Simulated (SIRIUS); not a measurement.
Crystal: InGaP2.

```
In Ga P
1.0
     2.02737    1.17050    6.63434
    -2.02737    1.17050    6.63434
     0.00000   -2.34101    6.63434
In Ga P
1 1 2
Direct
  0.49975 0.49975 0.49975
  0.99978 0.99978 0.99978
  0.37004 0.37004 0.37004
  0.88043 0.88043 0.88043
```

The cell comes from a database or a generator and needn't be the stable form of this composition.

Base run:

| Item | Value |
| --- | --- |
| Program | SIRIUS 7.12.0 |
| Functional | LDA |
| Potentials or basis | all-electron FP-LAPW |
| Cutoff | 189 eV |
| Basis | apw+lo standard |
| k mesh | 8 × 8 × 8 |
| Occupations | fermi-dirac, width 0.05 eV |
| Spin | no spin polarisation |

Its results: band gap on the k mesh 0.36 eV, direct; largest force 0.070 eV/Å.

**Question.** The run is repeated on the same cell with these changes: functional from LDA to PBEsol. What comes out?

**Answer.** Band gap on the k mesh 0.48 eV, direct; largest force 0.057 eV/Å.

Caveats: spin-orbit coupling is left out, which moves the levels of the heavy elements.

Wall-clock times with 4 atoms in the input: LDA band structure, 8.6 min; PBEsol band structure, 8.7 min. They ran on one thread of Arm Neoverse V2. This isn't a like-for-like benchmark. The hosts were shared with other jobs.
